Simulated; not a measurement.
Write the native input for the program that does the following.

```
Task                : relaxation of cell and atoms
Functional          : PBEsol
Potentials or basis : built-in PAW
Cutoff              : 420 eV (not typed: the program's choice for these potentials)
k mesh              : 8 × 8 × 3
Occupations         : fermi-dirac, width 0.05 eV
Spin                : no spin polarisation
```

The system is Ta2Se.

```
CELL_PARAMETERS angstrom
3.37500 0.00000 0.00000
0.00000 3.37500 0.00000
0.00000 0.00000 9.83200
ATOMIC_POSITIONS crystal
Ta 0.00000 0.50000 0.92240
Ta 0.50000 0.00000 0.07760
Ta 0.00000 0.50000 0.24470
Ta 0.50000 0.00000 0.75530
Se 0.00000 0.50000 0.63350
Se 0.50000 0.00000 0.36650
```

These files were run (other wordings do the same):

input.yaml

```yaml
crystal:
  lattice:
    - [3.375, 0.0, 0.0]
    - [0.0, 3.375, 0.0]
    - [0.0, 0.0, 9.832]
  atoms:
    - { symbol: Ta, position: [0.0, 0.5, 0.9224] }
    - { symbol: Ta, position: [0.5, 0.0, 0.0776] }
    - { symbol: Ta, position: [0.0, 0.5, 0.2447] }
    - { symbol: Ta, position: [0.5, 0.0, 0.7553] }
    - { symbol: Se, position: [0.0, 0.5, 0.6335] }
    - { symbol: Se, position: [0.5, 0.0, 0.3665] }
hamiltonian:
  xc: pbesol
  pseudopotentials: { kind: paw }
kpoints:
  mp_grid: { grid: [8, 8, 3] }
scf:
  occupations: { method: fermi_dirac, width: 0.05 }
output:
  forces: true
  stress: true
  eigenvalues: true
relax:
  f_tol: 0.01
  max_steps: 40
  cell: { stress_tol: 0.05 }
```

Potentials or basis: built-in PAW.

Run with:

```console
$ dft run input.yaml --threads 2 --pin off --max-ram 5632MiB --backend cpu --events-out ev --progress --plain --runs-dir out
```

Results of the run:

The relaxed volume is 18.48 Å³/atom, the relaxed cell is a = 3.356 Å, b = 3.356 Å, c = 9.844 Å, α = 90.00°, β = 90.00°, γ = 90.00° and the space group after relaxing (to 0.05 Å) is P4/nmm (No. 129). The energy gained by relaxing is 3.3 meV/atom. The ionic steps are 6. The pressure after relaxing is 0.0 GPa, the largest force after relaxing is 0.005 eV/Å and the band gap on the k mesh is none (metal or under the smearing width).

Caveat: the plane-wave basis is chosen anew once the cell has moved, so the energies of steps on either side of that aren't comparable; the PAW data sets come from PBE, with cores solved anew for the run's functional, which leaves a small shift of forces and pressure.

It took 24 s on 2 threads of Intel(R) Xeon(R) 6975P-C (Granite Rapids), on a shared host, peak memory 0.51 GiB.
